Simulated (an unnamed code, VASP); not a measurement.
# Cu3SbS4, level by level in two programs

```xyz
8
Lattice="-2.6955 2.6955 5.3816 2.6955 -2.6955 5.3816 2.6955 2.6955 -5.3816" Properties=species:S:1:pos:R:3 pbc="T T T"
Sb    0.0000    0.0000    0.0000
Cu    0.0000    0.0000    5.3816
Cu    0.0000    2.6955    2.6908
Cu    2.6955    0.0000    2.6908
S    -1.3250    1.3250    6.7693
S     1.3706    1.3706   -1.3876
S     1.3250   -1.3250    6.7693
S     1.3250    1.3250    3.9940
```

Single points on this cell with VASP 6.6.1 and the unnamed code. Each row is one pair of runs. Alike in all rows: spin: off; k mesh: 5 × 5 × 5; smearing: fermi-dirac, width 0.05 eV; VASP's potentials, cutoff: VASP PAW PBE potentials, release 64 (Sb, Cu, S), 520 eV; the unnamed code's potentials, cutoff: unnamed-code PAW, 420 eV.

```csv
level,"gap on the k mesh at the Fermi level (eV), VASP","gap on the k mesh at the Fermi level (eV), the unnamed code","pressure (GPa), VASP","pressure (GPa), the unnamed code","rms of the force components (eV/Å), VASP","rms of the force components (eV/Å), the unnamed code"
PBE,none,none,2.4,2.3,0.322,0.334
PBE+U (Cu d U = 2 eV),none,none,2.3,2.4,0.259,0.229
PBE+U (Cu d U = 4 eV),0.16,0.22,2.3,2.7,0.200,0.141
PBE+U (Cu d U = 5 eV),0.23,0.31,1.0,2.9,0.172,0.104
PBE+U (Cu d U = 6 eV),0.31,0.39,2.0,3.1,0.148,0.071
PBE+U (Cu d U = 8 eV),0.46,0.54,2.1,3.5,0.104,0.014
```

Gap on the k mesh at the fermi level (eV): the two programs differ by at most 0.084; pressure (GPa): the two programs differ by at most 1.85; rms of the force components (eV/Å): the two programs differ by at most 0.09.

A gap of «none» marks a metal or a gap that the smearing closes.

Caveats: the run has no spin polarisation (some rows); U without spin polarisation on a metal has little footing (some rows); spin-orbit coupling is left out, which moves the levels of the heavy elements (some rows); an odd mesh through Γ misses points on the zone boundary, where band edges often lie (VASP); odd divisions of the mesh miss points on the zone boundary, where band edges often lie, so the gap on the mesh can be too wide (unnamed code).

Wall times: PBE single point in the unnamed code, 4.3 s on 4 threads; PBE+U single point in the unnamed code (5 runs), 6 to 7.2 s each on 4 threads. They ran on Arm Neoverse V2 or Intel Xeon 6975P-C (Granite Rapids). The times give a sense of scale, and aren't a controlled comparison. The hosts were shared with other jobs. The unnamed code was a development build.
